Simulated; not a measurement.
## SnO$_{2}$: an elastic constant from a strain scan

These are results of an electronic-structure code, DFT LDA, scalar-relativistic, plane waves, PAW, not measurements. Settings: plane waves to 420 eV, k-mesh 6×6×8 (Γ-centred), Gaussian smearing 0.05 eV. No spin polarisation. Energies are free energies at this smearing, counted from the undisturbed cell; pressure is positive in compression.

Zero of the scan (relaxed at this level):

```
Sn O
1.0
     4.72127    0.00000    0.00000
     0.00000    4.72425    0.00000
     0.00000    0.00000    3.19002
Sn O
2 4
Direct
  0.50000 0.50000 0.50000
  0.00000 0.00000 0.00000
  0.30557 0.30657 0.00000
  0.80557 0.19343 0.50000
  0.19443 0.80657 0.50000
  0.69443 0.69343 0.00000
```

The cell is strained by ε times the Voigt pattern (0, 0, 0, 0, 0, 1) (xx, yy, zz, yz, xz, xy; engineering shear) with fractional coordinates fixed. The cell holds 6 atoms in V0 = 71.15 Å³. The stress column is τ = (1/V0) dE/dε, got from the stress tensor σ (compression positive) at each point as −det(1 + εP) σ : P(1 + εP)⁻¹, with P the pattern as a tensor.

```csv
ε,ΔE (meV/atom),τ (GPa)
-0.0875,59.390,-18.533
-0.0750,43.506,-15.800
-0.0625,30.138,-13.105
-0.0500,19.237,-10.445
-0.0375,10.782,-7.810
-0.0250,4.803,-5.195
-0.0125,1.172,-2.595
0.0000,0.000,0.000
0.0125,1.172,2.595
0.0250,4.803,5.195
0.0375,10.782,7.810
0.0500,19.237,10.445
0.0625,30.138,13.105
0.0750,43.506,15.800
0.0875,59.390,18.533
0.1000,?,?
```

Question: Which combination of elastic constants does this scan measure, and how large is it?

Answer: For small ε, τ = τ0 + Kε with K = pᵀCp, which for this pattern is C66 in the Cartesian frame shown. The parabola through τ at ε = -0.0125, 0 and 0.0125 has slope K = 208 GPa at zero. The energies per cell, E = NΔE, of the same two points give K = 2[E(ε₊)/ε₊ − E(ε₋)/ε₋]/[(ε₊ − ε₋)V0] = 203 GPa, in agreement. These are clamped-ion values.

Question: Predict the withheld row at ε = 0.1000 from the harmonic law, and compare.

Answer: ΔE = V0(τ0 ε + Kε²/2)/N = 76.841 meV/atom and τ = 20.76 GPa. The calculation gives 77.794 meV/atom and 21.31 GPa, a miss of 1.2 % of the harmonic energy, so the harmonic law still holds here.

Forces appear on the atoms along this scan, and letting them relax would lower the energy and soften the response.

Cost: 9 runs of about 3.5 core-minutes in all, on Intel Xeon Processor @ 2.50GHz (Skylake/Cascade Lake) (shared hosts).